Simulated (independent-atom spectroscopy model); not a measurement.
k-ratios are calculated against notional pure-element standards by Monte Carlo with 8000 tracks; absorption is included, secondary fluorescence is not, and H to Be give no line.

Q: At 20 keV and take-off angle 40° a compound of density 10.509 g/cm³ gives the k-ratios Sb Lα 0.289, Ir Mα 0.491, S Kα 0.0664. It holds only these elements. What is its simplest formula?

A: The composition follows by iterating the matrix correction: SbIrS, with mass fractions Sb 35.2 %, Ir 55.5 %, S 9.3 %. The matrix corrections, mass fraction over k-ratio, are Sb 1.22, Ir 1.13, S 1.40; the escaping fractions of the generated X-rays are Sb 0.69, Ir 0.61, S 0.50.

Run: 0.89 s of CPU time on 1 thread of Intel(R) Xeon(R) Processor @ 2.60GHz (shared host), peak memory 0.87 GiB. The time includes the standards where they had not yet been cached.
